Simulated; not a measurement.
# RbCl: further runs on the relaxed cell

The task here is to estimate one member of a computed series from the others.

Method: DFT PBE, scalar-relativistic, plane waves, PAW.

**The structure to begin with**

The structure is cubic, space group Pm-3m (No. 221). The conventional cell has a = 4.000 Å, b = 4.000 Å, c = 4.000 Å, α = 90.00°, β = 90.00°, γ = 90.00°. Around Rb (site symmetry m-3m) lie 8 Cl at 3.46 Å. Cl (site symmetry m-3m) has 8 Rb at 3.46 Å as nearest neighbours.

Structure file:

```
Rb Cl
1.0
     4.00043    0.00000    0.00000
     0.00000    4.00043    0.00000
     0.00000    0.00000    4.00043
Rb Cl
1 1
Direct
  0.00000 0.00000 0.00000
  0.50000 0.50000 0.50000
```

This cell was relaxed beforehand with the same method: volume 32.01 Å³/atom, gap on the mesh 4.76 eV.

Set-up of the first run:

Contents of input.yaml:

```yaml
crystal:
  lattice:
    - [4.0004255953, 0.0, 0.0]
    - [0.0, 4.0004255953, 0.0]
    - [0.0, 0.0, 4.0004255953]
  atoms:
    - { symbol: Rb, position: [0.0, 0.0, 0.0] }
    - { symbol: Cl, position: [0.5, 0.5, 0.5] }
basis:
  ecutwfc: 420
kpoints:
  mp_grid: { grid: [6, 6, 6] }
  band_path: { path: [VBM, CBM], npoints: 2 }
hamiltonian:
  xc: pbe
scf:
  occupations: { method: gaussian, width: 0.02 }
output:
  forces: false
  stress: false
  eigenvalues: true
checkpoint:
  read: start.run
  write: ck
  compress: false
  write_wavefunctions: false
  write_every: 100000
```

Command:

```sh
$ dft run input.yaml --threads 1 --pin off --max-ram 2560MiB --backend cpu --events-out ev --progress --plain --runs-dir out
```

Steps of the session up to this table: Seeking the band edges over the whole zone; Eigenvalues a small step from each edge; Back to the database's cell; Point at V/V0 = 0.97; The cell scaled to 1.03 of its volume; Volume × 0.94; The cell scaled to 1.06 of its volume; Volume × 0.91; Point at V/V0 = 1.10; Volume × 0.88.

One of the session's tables, all rows but one given; the rest of the session is left out.

It belongs to the step «Energy against volume». 

| volume (Å³/atom) | energy above the lowest point (meV/atom) | pressure (GPa) | gap on the mesh (eV) |
| --- | --- | --- | --- |
| 28.169 | 31.1 | 2.92 | 5.35 |
| 29.129 | ? | ? | ? |
| 30.090 | 6.9 | 1.21 | 5.03 |
| 31.050 | 1.7 | 0.56 | 4.89 |
| 32.010 | 0.0 | 0.02 | 4.76 |
| 32.971 | 1.3 | -0.44 | 4.64 |
| 33.931 | 5.1 | -0.82 | 4.53 |
| 35.211 | 13.4 | -1.24 | 4.39 |

Estimate the missing values for volume (Å³/atom) = 29.129.

Worked estimate for «energy above the lowest point (meV/atom)». A straight line through the neighbours (28.169, 31.1) and (30.090, 6.9) gives 31.1 + (6.9 − 31.1) × (29.129 − 28.169) / (30.090 − 28.169) = 19.0; a parabola fitted to 3 rows on both sides gives 16.7.

The run gave: energy above the lowest point (meV/atom): 16.5; pressure (GPa): 1.99; gap on the mesh (eV): 5.18. In «energy above the lowest point (meV/atom)» the line misses by +2.5 and the parabola by +0.2.

Cost: 12 of the runs behind this (inputs of 2 atoms) took 0.59 to 6.1 s of wall time each (median 0.67 s), on one thread of Arm Neoverse V1 (where recorded). Among them: PBE single point (8 runs), 0.59 to 0.73 s each; PBE cell relaxation, 2.8 s. The times give a sense of scale, and aren't a controlled comparison. Some hosts were shared, and the program was a development build.
